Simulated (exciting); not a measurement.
TiMo: equation of state with PBEsol

Crystal: TiMo.

```xyz
2
Lattice="1.5936 -2.3604 0.0000 1.5936 2.3604 0.0000 0.0000 0.0000 4.2507" Properties=species:S:1:pos:R:3 pbc="T T T"
Mo    0.0000    0.0000    0.0000
Ti    1.5936    0.0000    2.1254
```

The cell comes from a database or a generator and needn't be the stable form of this composition.

| Item | Value |
| --- | --- |
| Program | exciting sodium |
| Task | equation of state |
| Functional | PBEsol |
| Potentials or basis | all-electron LAPW+lo, shipped species files, valence relativity iora* |
| rgkmax | 9 |
| k mesh | 10 × 10 × 6 |
| Occupations | fermi-dirac, width 0.05 eV |
| Spin | no spin polarisation |

```yaml
Equilibrium_volume: 15.41 Å³/atom
Bulk_modulus_at_fixed_shape_and_positions: 188 GPa
Pressure_derivative_of_the_bulk_modulus: 3.8
```

Energy against volume, from the lowest point:
```csv
volume (Å³/atom),energy (meV/atom)
15.030,5.55
15.350,0.00
15.669,2.32
15.989,11.91
16.309,27.99
16.629,50.04
16.948,77.34
```

Caveat: the cell was scaled at fixed shape and fractional positions, which overstates the stiffness of a crystal with free parameters, most of all of layers and chains.
